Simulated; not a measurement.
# SiC with Mn replacing Si: do the settings matter for the field gradients?

This input was run with an electronic-structure code:

```yaml
crystal:
  lattice:
    - [6.19, 0.0, 0.0]
    - [-3.095, 5.3606972494, 0.0]
    - [0.0, 0.0, 15.17]
  atoms:
    - { symbol: Si, position: [-0.0001894205, -0.0009712777, 0.1244440872] }
    - { symbol: Si, position: [-0.0002040315, 0.5010058987, 0.1244538041] }
    - { symbol: Si, position: [0.5005119396, 0.0003713797, 0.1255760342] }
    - { symbol: Si, position: [0.5018985007, 0.5010534203, 0.124485846] }
    - { symbol: Si, position: [0.0004534389, 0.0003572353, 0.6256983684] }
    - { symbol: Si, position: [0.000449641, 0.5002895979, 0.6256964336] }
    - { symbol: Si, position: [0.5004130567, 0.0003059385, 0.6231642132] }
    - { symbol: Si, position: [0.5003744798, 0.5002822852, 0.6256948929] }
    - { symbol: Si, position: [0.1671321513, 0.3336717055, 0.2913745446] }
    - { symbol: Si, position: [0.167648072, 0.8339273669, 0.292057265] }
    - { symbol: Si, position: [0.6668669572, 0.3331447449, 0.2920556717] }
    - { symbol: Si, position: [0.6668679648, 0.8339279507, 0.292057325] }
    - { symbol: Si, position: [0.3328035519, 0.1679007394, 0.7919157627] }
    - { symbol: Si, position: [0.3327981583, 0.6650982088, 0.7919157339] }
    - { symbol: Si, position: [0.8355791176, 0.1678920301, 0.7918952073] }
    - { symbol: Si, position: [0.8337532384, 0.6669807515, 0.7930494505] }
    - { symbol: Mn, position: [0.167300333, 0.3337905892, 0.9543655496], spin: 5.0 }
    - { symbol: Si, position: [0.1649055006, 0.8325639458, 0.9596851006] }
    - { symbol: Si, position: [0.6682165338, 0.3358057871, 0.9596824305] }
    - { symbol: Si, position: [0.6682193359, 0.8326239103, 0.9596795971] }
    - { symbol: Si, position: [0.3336161579, 0.1671350566, 0.4579850825] }
    - { symbol: Si, position: [0.3336198764, 0.6666840441, 0.4579842415] }
    - { symbol: Si, position: [0.8340851475, 0.1671400512, 0.4579885819] }
    - { symbol: Si, position: [0.8337767349, 0.6669903804, 0.4582369791] }
    - { symbol: C, position: [-0.0066523651, -0.0138575892, 0.0027471595] }
    - { symbol: C, position: [-0.006692503, 0.5074434459, 0.0027616148] }
    - { symbol: C, position: [0.5004361355, 0.0003209822, 0.0005097089] }
    - { symbol: C, position: [0.5147878997, 0.5074901833, 0.0027867615] }
    - { symbol: C, position: [0.0003583364, 0.0001574074, 0.4998493435] }
    - { symbol: C, position: [0.0003588306, 0.5003995338, 0.4998466537] }
    - { symbol: C, position: [0.5004390178, 0.0003193012, 0.4981455357] }
    - { symbol: C, position: [0.5005966406, 0.5003981255, 0.4998430966] }
    - { symbol: C, position: [0.1671691453, 0.3336956064, 0.1676143249] }
    - { symbol: C, position: [0.1682401422, 0.8342326128, 0.1687423164] }
    - { symbol: C, position: [0.6666148001, 0.3325877503, 0.1687496979] }
    - { symbol: C, position: [0.6666220631, 0.8342447054, 0.1687482554] }
    - { symbol: C, position: [0.3355072823, 0.1652323283, 0.6650503424] }
    - { symbol: C, position: [0.335506243, 0.6704687274, 0.6650522769] }
    - { symbol: C, position: [0.8302533277, 0.1652241397, 0.6650416998] }
    - { symbol: C, position: [0.8337525301, 0.6669749138, 0.6668942442] }
    - { symbol: C, position: [0.1670355429, 0.3336106022, 0.8212539062] }
    - { symbol: C, position: [0.1674006174, 0.8338028276, 0.8330389268] }
    - { symbol: C, position: [0.666910712, 0.3333166363, 0.833043717] }
    - { symbol: C, position: [0.6669115169, 0.8337970477, 0.833043112] }
    - { symbol: C, position: [0.3334663486, 0.1673193772, 0.3340449654] }
    - { symbol: C, position: [0.3334694153, 0.666357047, 0.3340450597] }
    - { symbol: C, position: [0.834444518, 0.1673240404, 0.3340487928] }
    - { symbol: C, position: [0.8337897587, 0.6669971971, 0.333956285] }
magnetization:
  spin_polarized: true
total_charge: -2
kpoints:
  mp_grid: { grid: [4, 4, 2] }
scf:
  occupations: { method: fermi_dirac, width: 0.01 }
  max_iter: 100
hamiltonian:
  xc: pbe
  pseudopotentials: { kind: paw }
  hubbard: { sites: [{ species: Mn, l: d, u_eff: 20.0 }] }
output:
  forces: true
  stress: true
  populations: true
  efg: { quadrupole_moments_barn: { Mn: 0.33 }, contact_densities: true }
```

It converged. Of its output the block on the nuclei alone is shown, without the SCF iterations, energies, forces and stress (one atom of each set, the first 14 sets):

```
--- PAW observables at the nuclei: V_zz in 10²¹ V/m², potentials from the cell's mean, atoms counted from 1 ---
  atom   1  Si V_zz =    -2.611584   η = 0.0778   by run symmetry: allowed
            electrostatic potential = -1362.373220 V   contact ρ = 12807.241862 e/Å³   contact ρ_s (e/Å³): all electrons +0.174150, valence +0.173454
  atom   3  Si V_zz =    -0.824674   η = 0.0035   by run symmetry: allowed
            electrostatic potential = -1362.051603 V   contact ρ = 12807.233403 e/Å³   contact ρ_s (e/Å³): all electrons +0.018521, valence +0.018528
  atom   4  Si V_zz =    -2.604537   η = 0.0733   by run symmetry: allowed
            electrostatic potential = -1362.373402 V   contact ρ = 12807.239872 e/Å³   contact ρ_s (e/Å³): all electrons +0.174569, valence +0.173868
  atom   5  Si V_zz =    +0.586500   η = 0.7049   by run symmetry: allowed
            electrostatic potential = -1361.575062 V   contact ρ = 12807.295233 e/Å³   contact ρ_s (e/Å³): all electrons +0.005542, valence +0.005860
  atom   7  Si V_zz =    +0.720882   η = 0.0015   by run symmetry: allowed
            electrostatic potential = -1361.850652 V   contact ρ = 12807.157263 e/Å³   contact ρ_s (e/Å³): all electrons +0.012167, valence +0.012598
  atom   9  Si V_zz =    -1.296072   η = 0.0003   by run symmetry: allowed
            electrostatic potential = -1361.778807 V   contact ρ = 12807.186908 e/Å³   contact ρ_s (e/Å³): all electrons +0.013396, valence +0.013473
  atom  10  Si V_zz =    -1.311738   η = 0.1274   by run symmetry: allowed
            electrostatic potential = -1361.765099 V   contact ρ = 12807.210309 e/Å³   contact ρ_s (e/Å³): all electrons +0.016257, valence +0.016340
  atom  13  Si V_zz =    -2.407699   η = 0.7739   by run symmetry: allowed
            electrostatic potential = -1362.218560 V   contact ρ = 12807.101663 e/Å³   contact ρ_s (e/Å³): all electrons +0.137385, valence +0.137839
  atom  16  Si V_zz =    +1.532382   η = 0.0016   by run symmetry: allowed
            electrostatic potential = -1361.956356 V   contact ρ = 12807.257621 e/Å³   contact ρ_s (e/Å³): all electrons +0.014126, valence +0.014491
  atom  17  Mn V_zz =    +0.058461   η = 0.1282   by run symmetry: allowed   C_q = +0.4665 MHz
            electrostatic potential = -3032.105728 V   contact ρ = 87797.680465 e/Å³   contact ρ_s (e/Å³): all electrons -2.484098, valence +7.142385
  atom  18  Si V_zz =    +2.243083   η = 0.1649   by run symmetry: allowed
            electrostatic potential = -1362.805764 V   contact ρ = 12807.216325 e/Å³   contact ρ_s (e/Å³): all electrons +0.295315, valence +0.294577
  atom  19  Si V_zz =    +2.238731   η = 0.1594   by run symmetry: allowed
            electrostatic potential = -1362.805984 V   contact ρ = 12807.215303 e/Å³   contact ρ_s (e/Å³): all electrons +0.296098, valence +0.295348
  atom  21  Si V_zz =    -0.319076   η = 0.5514   by run symmetry: allowed
            electrostatic potential = -1361.559944 V   contact ρ = 12807.282769 e/Å³   contact ρ_s (e/Å³): all electrons +0.015753, valence +0.015731
  atom  23  Si V_zz =    -0.319443   η = 0.5463   by run symmetry: allowed
            electrostatic potential = -1361.560022 V   contact ρ = 12807.282813 e/Å³   contact ρ_s (e/Å³): all electrons +0.015578, valence +0.015558
```

(1) Can these gradients be trusted, and how do they compare with a run on standard settings?

Answers

(1) No. Against the standard input the change is `hamiltonian.hubbard`: not typed → {sites: [{species: Mn, l: d, u_eff: 20.0}]}; `scf.max_iter`: not typed → 100. A site carries the number of its first atom; V_zz in 10²¹ V/m².

| site | atom | V_zz standard | η standard | V_zz here | η here |
| --- | --- | --- | --- | --- | --- |
| Si1 | 1 | -2.05 | 0.03 | -2.61 | 0.08 |
| Si4 | 4 | -2.04 | 0.02 | -2.60 | 0.07 |
| Si10 | 10 | -0.97 | 0.12 | -1.31 | 0.13 |
| Si13 | 13 | -2.01 | 0.80 | -2.41 | 0.77 |
| Mn | 17 | -2.92 | 0.01 | 0.058 | 0.13 |
| Si18 | 18 | 1.43 | 0.35 | 2.24 | 0.16 |
| Si19 | 19 | 1.43 | 0.36 | 2.24 | 0.16 |
| Si21 | 21 | -0.24 | 0.70 | -0.32 | 0.55 |
| Si23 | 23 | -0.24 | 0.69 | -0.32 | 0.55 |
| C25 | 25 | -0.88 | 0.37 | -1.91 | 0.41 |
| C28 | 28 | -0.88 | 0.37 | -1.90 | 0.41 |
| C41 | 41 | -1.27 | 0.00 | -1.71 | 0.00 |

The largest change of V_zz along a kept axis is on Mn, from -2.92 to 0.058. In per cent, |V_zz| changes by +20 to +28 on Si (all sites that start above 2, bar those whose gradient vanishes or changes sign or whose main axis turns by over 40°). On Si18, Si19, C35, C36, C34 (not all in the table) V_xx and V_yy change places (or their axes turn by over 50°), so the two values of η hide a larger change. V_zz changes sign on Mn (axis turned by 11°). On C43, C42 (not in the table) the largest principal value lies along another axis in the second run, so the two V_zz can't be compared directly. The table leaves out 20 of the 32 sites, with |V_zz| up to 1.54; their tensors move by 0.26 at most along any direction. The statements above cover all sites. At these positions, which the reference run relaxed to, the changed run has forces up to 2.7 eV/Å, so its atoms aren't at their own equilibrium. The absolute magnetisation of the cell goes from 4.6 to 5.5 μB. New warnings: filled band counts differ across k points. The changed input holds an enormous U, so its numbers aren't properties of the crystal.

On the reference run: The defect repeats with the cell of 48 atoms, so it feels its images: sites between two images don't show the values beside a lone defect, and zeros or small values of η there can come from the images' arrangement. C and Si carry a gradient in the pure host already, so the values there aren't the defect's effect alone. The centre was started off its lattice site, so that it could distort. A uniform background compensates the cell's charge. The defect cell has no gap above 0.1 eV on its mesh, so the values can hang on the smearing and the k-mesh.

Timing: of two timed runs behind this (inputs of 48 atoms), the shorter took 93 s of wall time and the longer 4.6 min, on 4 threads of Intel Xeon 6975P-C (Granite Rapids). Launch command: `dft run input.yaml --threads 4 --pin off --max-ram 10240MiB --backend cpu --events-out ev --progress --plain --runs-dir out`. The machines were shared, so the times are rough. The program was a development build.
